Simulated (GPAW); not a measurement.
Crystal: Re.

```xyz
2
Lattice="2.7608 0.0000 0.0000 -1.3804 2.3909 0.0000 0.0000 0.0000 4.4582" Properties=species:S:1:pos:R:3 pbc="T T T"
Re    1.3804    0.7970    3.3436
Re    0.0000    1.5939    1.1145
```

* Program: GPAW 26.7.0
* Task: relaxation of cell and atoms
* Functional: r2SCAN
* Dispersion: D4
* Potentials or basis: GPAW PAW data sets (gpaw-data 1.2.1)
* Cutoff: 600 eV
* Basis: pw
* k mesh: 8 × 8 × 4
* Occupations: fermi-dirac, width 0.05 eV
* Spin: no spin polarisation

At the start: pressure -3.4 GPa; volume 14.71 Å³/atom.

Question: How do energy, volume and symmetry change on relaxing?

Answer: Over 5 steps the energy falls by 3.1 meV/atom and the volume is 14.58 Å³/atom (-0.9 %); space group P6_3/mmc (No. 194, to 0.05 Å).

The path:
```csv
step,energy change (eV),largest force (eV/Å),pressure (GPa),volume (Å³)
1,0.0000,0.0000,-3.44,29.43
2,-0.0044,0.0000,-0.91,29.23
3,-0.0058,0.0000,0.44,29.13
4,-0.0061,0.0000,0.34,29.14
5,-0.0063,0.0000,0.04,29.16
```

Final structure:
```
CELL_PARAMETERS angstrom
2.74430 0.00000 0.00000
-1.37215 2.37663 0.00000
0.00000 0.00000 4.47092
ATOMIC_POSITIONS crystal
Re 0.66667 0.33333 0.75000
Re 0.33333 0.66667 0.25000
```

Caveat: the real-space grid changes only in steps as the cell moves; the PAW data sets were made with another functional, which shifts forces and pressure a little; pairwise dispersion overbinds metals, which lowers pressure and volume.

Cost: a run of the r2SCAN+D4 cell relaxation behind this (2 atoms in its input) needed 3.5 min (wall time) on one thread of Arm Neoverse V2. The host was shared with other jobs, which can slow a run.
